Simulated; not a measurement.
Runs of the program on NiS2 (Vaesite). Symmetry: Pa-3, No. 205, cubic system. The conventional cell has a = 5.687 Å, b = 5.687 Å, c = 5.687 Å, α = 90.00°, β = 90.00°, γ = 90.00°. Ni (site symmetry -3) has 6 S at 2.40 Å as nearest neighbours. S (site symmetry 3) is surrounded by 1 S at 2.06 Å.

| task | level | cell | k mesh | points for each segment of the path | gap on the mesh (eV) | pressure (GPa) | moment (μB) | largest force (eV/Å) |
| --- | --- | --- | --- | --- | --- | --- | --- | --- |
| band structure | PBEsol | as given | 4 × 4 × 4 | 10 | none | (a) | 0.72 | 0.44 |
| band structure | PBEsol | as given | 5 × 5 × 5 | 10 | none | -7.9 | 0.37 | 0.48 |
| band structure | LDA | as given | 4 × 4 × 4 | 10 | none | -11.2 | 0.00 | (b) |
| single point | PBEsol | as given | 5 × 5 × 5 | - | none | -7.9 | 0.37 | 0.48 |
| relaxation of cell and atoms | PBEsol | relaxed | 5 × 5 × 5 | - | none | 0.0 | 0.00 | - |

Alike in all rows: potentials or basis built-in PAW; spin collinear, ferromagnetic start; cutoff (eV) 420; smearing fermi-dirac 0.05 eV.

**Question.** Estimate the missing entries.

**Answer.** (a) -7.7; (b) 0.42.

Caveats: the PAW data sets come from PBE, with cores solved anew for the run's functional, which leaves a small shift of forces and pressure; the plane-wave basis is chosen anew once the cell has moved, so the energies of steps on either side of that aren't comparable (some runs).

A k mesh can miss the band edges.

A gap of «none» marks a metal or a gap under the smearing width.

Not every run made on this cell is shown here.

Wall time of the runs with 12 atoms in the input: LDA band structure, 45 s; PBEsol cell relaxation, 50 s; PBEsol single point, 99 s; PBEsol band structure (2 runs), 2.4 to 3.2 min each. They ran on 4 threads of various Arm Neoverse and Intel Xeon processors. Each time covers all that its run computed. The hosts were shared, so the times are rough. The program was a development build.
